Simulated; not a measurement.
## LiPd: convergence with n extra bands

Input of the first run (n extra bands 1); the others differ in this setting and in those tied to it:

Contents of input.yaml:

```yaml
crystal:
  lattice:
    - [2.7673, 0.0, 0.0]
    - [-1.38365, 2.3965520999, 0.0]
    - [0.0, 0.0, 4.1306]
  atoms:
    - { symbol: Pd, position: [0.3333333333, 0.6666666667, 0.5] }
    - { symbol: Li, position: [0.0, 0.0, 0.0] }
hamiltonian:
  xc: pbe
  pseudopotentials: { kind: paw }
kpoints:
  mp_grid: { grid: [9, 9, 6] }
scf:
  occupations: { method: methfessel_paxton, width: 0.05 }
  n_extra_bands: 1
output:
  forces: true
  stress: true
  eigenvalues: true
```

Potentials or basis: built-in PAW.

Launch:

```bash
$ dft run input.yaml --threads 2 --pin off --max-ram 5632MiB --backend cpu --events-out ev --progress --plain --runs-dir out
```

Hardware: 2 threads of Intel(R) Xeon(R) Platinum 8488C (Sapphire Rapids), on a shared host.

```tsv
n extra bands	energy less the tightest run, at zero smearing (meV/atom)	SCF cycles	CPU time (s)	peak memory (GiB)
1	0.00	6	1.6	0.34
2	0.00	6	1.3	0.34
4	0.00	6	1.4	0.36
8	0.00	6	1.6	0.34
16	0.00	6	1.9	0.35
32	0.00	6	2.9	0.38
```

Against the tightest run, the energy stays within 1 meV/atom from 1 on. The tightest run that finished is the yardstick and may itself not be fully converged.
